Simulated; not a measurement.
**What DFT gives for Ag$_{3}$PSe$_{4}$**

```
CELL_PARAMETERS angstrom
7.73038 0.00000 0.00000
0.00000 6.69584 0.00000
0.00000 0.00000 6.41333
ATOMIC_POSITIONS crystal
Se 0.50000 0.35974 0.13075
Se 0.00000 0.64026 0.63075
Se 0.25650 0.13423 0.63259
Se 0.24350 0.86577 0.13259
Se 0.74350 0.13423 0.63259
Se 0.75650 0.86577 0.13259
P 0.50000 0.67035 0.99060
P 0.00000 0.32965 0.49060
Ag 0.50000 0.35189 0.49937
Ag 0.00000 0.64811 0.99937
Se 0.50000 0.68123 0.65521
Se 0.00000 0.31877 0.15521
Ag 0.25360 0.17207 0.98640
Ag 0.24640 0.82793 0.48640
Ag 0.74640 0.17207 0.98640
Ag 0.75360 0.82793 0.48640
```

Method: r2SCAN, no spin polarisation; PAW, plane waves to 500 eV, 5×5×5 Γ-centred mesh, fermi-dirac occupations (width 0.1 eV), atoms fixed.

**Question.** Where is the largest force?

**Answer.** The largest is on Se3 (and as large on other atoms): 4.19 eV/Å, components (-1.58, 3.56, -1.56). It makes 127° with the line to a nearest neighbour, Ag14 at 2.26 Å.

**Question.** Is the cell too large or too small?

**Answer.** The pressure is 18.7 GPa (compression positive), so with the atoms held at these fractions the cell would first expand; the forces are large, so a full relaxation may end otherwise. The principal stresses 9.4, 20.3, 26.3 GPa differ, so its shape would change too.

**Question.** Is it stable against the elements?

**Answer.** 0.30 eV an atom against the elements' usual phases (free molecules for gases, crystals otherwise, with no correction for O₂ or N₂), so at this geometry it isn't bound against them. Relaxing would lower it.

**Question.** Metal or insulator?

**Answer.** It is a metal, with about 1.2 states/eV a cell as the mean within 0.25 eV of the Fermi level, mostly Se p (64 %) and Ag d (19 %).

Origin: a database entry at a rescaled volume. Caveats: forces this large suggest misplaced atoms in the database entry; atoms or cell far from equilibrium.

The run behind this (16 atoms in its input) took 9.4 min (wall time) on one thread (processor not recorded). The program was a development build.
